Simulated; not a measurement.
## MgZnO2: what symmetry allows forces and stress to be

```
CELL_PARAMETERS angstrom
1.56899 0.90586 5.02561
-1.56899 0.90586 5.02561
0.00000 -1.81171 5.02561
ATOMIC_POSITIONS crystal
Mg 0.00000 0.00000 0.00000
Zn 0.50000 0.50000 0.50000
O 0.24719 0.24719 0.24719
O 0.75281 0.75281 0.75281
```

The calculation used DFT PBEsol, scalar-relativistic, plane waves, PAW.

Cutoff 420 eV; k points 12×12×12 on the computed 4-atom cell (Γ-centred); Gaussian smearing, width 0.02 eV; no spin polarisation.

This distorted cell has space group R-3m, with 12 operations.

Without a calculation: in which directions can each atom feel a force?

A force must be left unchanged by every operation that keeps its atom in place, so it lies in the space that those operations leave fixed. Atoms that the group maps onto each other feel forces of one size.
```json
{"atom": "Mg1", "site symmetry": "-3m", "operations at the site": "12", "equivalent to atom": "1", "allowed force (Cartesian)": "none"}
{"atom": "Zn2", "site symmetry": "-3m", "operations at the site": "12", "equivalent to atom": "2", "allowed force (Cartesian)": "none"}
{"atom": "O3", "site symmetry": "3m", "operations at the site": "6", "equivalent to atom": "3", "allowed force (Cartesian)": "along (0.00, 0.00, 1.00)"}
{"atom": "O4", "site symmetry": "3m", "operations at the site": "6", "equivalent to atom": "3", "allowed force (Cartesian)": "along (0.00, 0.00, 1.00)"}
```

That leaves 1 independent force component of 12. A relaxation in this cell that keeps the symmetry moves the atoms in these directions alone.

And the stress tensor?

It must be invariant under the point group, which leaves 2 independent components: yz, xz, xy vanish; xx = yy.

Do the computed values obey this?

Yes. Forces (eV/Å):
```
Mg1  0.000  0.000  0.000
Zn2  0.000  0.000  0.000
O3   0.000  0.000  0.802
O4   0.000  0.000 -0.802
```

Stress (GPa, compression positive, xx yy zz yz xz xy): -15.35 -15.35 -13.98 0.00 0.00 0.00. The program imposes the same operations on density, forces and stress, so this confirms the analysis and is no independent test of the calculation.

The PBEsol single point behind this (4 atoms in its input) needed 8.1 s of wall time on one thread (processor not recorded). The program was a development build.
